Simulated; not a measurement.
A run of the program is set up as follows.

input.yaml

```yaml
crystal:
  lattice:
    - [4.1521, 0.0, 0.0]
    - [-2.07605, 3.5958240791, 0.0]
    - [0.0, 0.0, 5.6719]
  atoms:
    - { symbol: Te, position: [0.669435, 0.337275, 0.748934] }
    - { symbol: Te, position: [0.335467, 0.667464, 0.243508] }
    - { symbol: Pd, position: [0.015285, 0.011723, 0.508757] }
    - { symbol: Pd, position: [-0.013587, 0.004649, 0.000515] }
hamiltonian:
  xc: pbe
  pseudopotentials: { kind: paw }
kpoints:
  mp_grid: { grid: [7, 7, 5] }
scf:
  occupations: { method: fermi_dirac, width: 0.05 }
output:
  forces: true
  stress: true
  eigenvalues: true
```

Potentials or basis: built-in PAW.

Run with:

```bash
$ dft run input.yaml --threads 2 --pin off --max-ram 5120MiB --backend cpu --events-out ev --progress --plain --runs-dir out
```

Question: What does it give for the band gap on the k mesh?

Answer: None (metal or under the smearing width).

Question: What does it give for the largest force?

Answer: 0.467 eV/Å.

Stress tensor (GPa, compression positive):
```
 5.13  0.20  0.01
 0.20  4.99 -0.01
 0.01 -0.01  4.57
```

Spin-orbit coupling is left out, which matters for the levels of Te.
